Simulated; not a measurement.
**A run on Al₂Ru that went wrong**

Someone meant to compute Al₂Ru with r2SCAN, plane waves and PAW and wrote this input.

```yaml
crystal:
  lattice:
    - [-1.56042162, 1.56042162, 4.22180559]
    - [1.56042162, -1.56042162, 4.22180559]
    - [1.56042162, 1.56042162, -4.22180559]
  atoms:
    - { symbol: Al, position: [0.65920219, 0.65920219, 0.0] }
    - { symbol: Al, position: [0.34079781, 0.34079781, 0.0] }
    - { symbol: Ru, position: [0.0, 0.0, 0.0] }
basis:
  ecutwfc: 130
kpoints:
  mp_grid: { grid: [18, 18, 18] }
hamiltonian:
  xc: r2scan
scf:
  occupations: { method: gaussian, width: 0.1 }
  max_iter: 81
output:
  forces: true
  stress: true
  eigenvalues: true
```

Command:

```bash
dft run input.yaml --threads 1 --pin off --max-ram 2560MiB --backend cpu --events-out ev --progress --plain --runs-dir out
```

The program printed (HF is the Harris–Foulkes energy, dr2 the density residual in eV):

```text
Basis set: ecut = 130 eV, 139 PW (Γ), FFT grids on a1+a3, a2+a3, a3, exchange–correlation on 60×60×72 points (64 copies of the dense FFT grid, shifted against one another)
Bands: 15, of which v1, the nominal top of the filled ones, is band 11 counted from 1 (10 counted from 0)
Symmetry: 16 space group operations
Space group: I4/mmm (ITA 139), of the structure as read, at distance tolerance 3.5e-5 Å
k-points: 480 of 5832
PAW frozen core: Al, regenerated for the run's functional (the file was generated under x = pbe(κ = 0.804, μ = 0.2195), c = pbe(β = 0.0667))
PAW frozen core: Ru, regenerated for the run's functional (the file was generated under x = pbe(κ = 0.804, μ = 0.2195), c = pbe(β = 0.0667))
Initial density: superposition of atomic densities, corrected by the library's trained network
SCF iter   1: HF=-6911.371617 eV  Δρ=3.96e-1  dr2=6.86e1  dr2_τ=7.32e0
SCF iter   2: HF=-6890.612697 eV  Δρ=1.93e-1  dr2=9.91e0  dr2_τ=2.15e-1
SCF iter   3: HF=-6886.331417 eV  Δρ=5.72e-2  dr2=1.22e0  dr2_τ=3.05e-2
SCF iter   4: HF=-6886.196807 eV  Δρ=1.54e-2  dr2=7.00e-2  dr2_τ=1.56e-2
   ...
SCF iter   7: HF=-6886.183123 eV  Δρ=8.65e-5  dr2=2.53e-6  dr2_τ=9.23e-8
SCF iter   8: HF=-6886.183123 eV  Δρ=1.59e-5  dr2=1.04e-7  dr2_τ=8.43e-9
SCF iter   9: F=-6886.183123 eV  HF=-6886.183123 eV  Δρ=2.95e-6  dr2=3.80e-9  dr2_τ=3.32e-10
the search or the solves at the SCF's close seem to have found levels that the self-consistency loop had missed (the run counts 4). By its estimate they hold under 1e-12 electrons; where the run keeps them, the occupations were computed again with them
SCF 1 converged in 9 iterations: F = -6886.183123 eV  dr2 = 3.80e-9
SCF converged after 9 iterations
Free energy (F): -6886.183123 eV
E sigma→0 (E₀):  -6886.181236 eV
Entropy (-TS):   -0.003775 eV (-1.258 meV/atom)
Fermi energy:    14.744297 eV
--- Forces (eV/Å), atoms counted from 1 ---
  atom   1  Al    -0.00000000    -0.00000000     0.71470148
  atom   2  Al     0.00000000    -0.00000000    -0.71470148
  atom   3  Ru     0.00000000     0.00000000     0.00000000
--- Stress (GPa, compression-positive) ---
       -5.442539       0.000000       0.000000
        0.000000      -5.442539       0.000000
        0.000000       0.000000       4.661153
  P = ⅓ Tr σ = -2.0746 GPa (-20.746 kbar)
```

Question: The run finished without an error. What is wrong all the same?

Answer: The fault is a cutoff far under the potentials' need. The plane waves can't represent the pseudo-wavefunctions. The cure is the recommended cutoff.

Mended input, as a difference (which also takes the iteration limit of the reference run):

```diff
 basis:
-  ecutwfc: 130
+  ecutwfc: 500
 scf:
-  max_iter: 81
```

The mended run converges, with a pressure of 0.12 GPa, no gap. The faulty run's energy lay 29.20 eV per atom higher.

Time of the mended run: 12 s on 1 thread of AMD EPYC 9R45 96-Core Processor (Zen 5) (shared host), peak memory 0.71 GiB.